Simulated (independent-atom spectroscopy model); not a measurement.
Simulated microprobe data: single-scattering Monte Carlo (8000 tracks, Dirac elastic cross sections, Joy-Luo stopping), k-ratios against notional pure-element standards, absorption on the way out, no fluorescence or Coster-Kronig feeding. H to Be give no line.

Q: At 20 keV and take-off angle 40° a compound of density 3.115 g/cm³ gives the k-ratios Cs Lα 0.751, S Kα 0.159. It holds only these elements. What is its simplest formula?

A: The composition follows by iterating the matrix correction: CsS, with mass fractions Cs 80.6 %, S 19.4 %. The matrix corrections, mass fraction over k-ratio, are Cs 1.07, S 1.22; the escaping fractions of the generated X-rays are Cs 0.87, S 0.60.

Run: 0.66 s of CPU time on 1 thread of Intel(R) Xeon(R) Processor @ 2.60GHz (shared host), peak memory 0.87 GiB. The time includes the standards where they had not yet been cached.
